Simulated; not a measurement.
## Structure relaxation of Ba2MgWO6

The calculation used DFT PBE, scalar-relativistic, plane waves, PAW. Cutoff 420 eV, Γ-centred k mesh, Gaussian smearing, no spin polarisation in the final step.

The start is a database structure of Ba2MgWO6, space group Fm-3m (No. 225).

```
Ba Mg W O
1.0
     0.00000    4.05600    4.05600
     4.05600    0.00000    4.05600
     4.05600    4.05600    0.00000
Ba Mg W O
2 1 1 6
Direct
  0.25000 0.25000 0.25000
  0.75000 0.75000 0.75000
  0.50000 0.50000 0.50000
  0.00000 0.00000 0.00000
  0.77000 0.23000 0.23000
  0.23000 0.77000 0.23000
  0.23000 0.77000 0.77000
  0.77000 0.23000 0.77000
  0.23000 0.23000 0.77000
  0.77000 0.77000 0.23000
```

Steps on the 4×4×4 mesh (10 atoms). 4 of 5 steps are shown, and the free energy counts from the last. Trial steps that were taken back and renewals of the plane-wave basis can be among the rows.

```tsv
step	ΔF (meV/atom)	V (Å³/atom)	P (GPa)	largest force component (eV/Å)
1	67.9	13.35	12.04	3.115
2	3.0	13.86	-1.64	0.118
3	0.8	13.56	0.62	0.060
5	0.0	13.64	0.11	0.000
```

A final relaxation ran on a 6×6×6 mesh. The relaxed crystal, Fm-3m (No. 225):

Space group Fm-3m (No. 225). a = 8.175 Å, b = 8.175 Å, c = 8.175 Å, α = 90.00°, β = 90.00°, γ = 90.00°
```
atom site symmetry x y z
  Ba    8c      -43m  0.2500  0.7500  0.7500
  Mg    4b m-3m  0.5000  0.0000  0.0000
   W    4a m-3m  0.0000  0.0000  0.0000
   O   24e      4m.m  0.2380  0.0000  0.0000
```

| Item | Value |
| --- | --- |
| Volume per atom | 13.66 Å³ |
| Density | 7.04 g/cm³ |
| Energy over the elements | -2.742 eV/atom |
| Gap on the 6×6×6 mesh | 2.90 eV |

Formation energies are uncorrected and refer to the elements' standard structures at the same level (O₂ as a molecule).

The final run used a 6×6×6 mesh on its 10-atom cell and 0.02 eV smearing. Spin–orbit coupling is left out.

A structure relaxed within its symmetry needn't be a true minimum.

Cost: 3 runs of about 1 core-minutes in all, on Arm Neoverse V1 (shared hosts).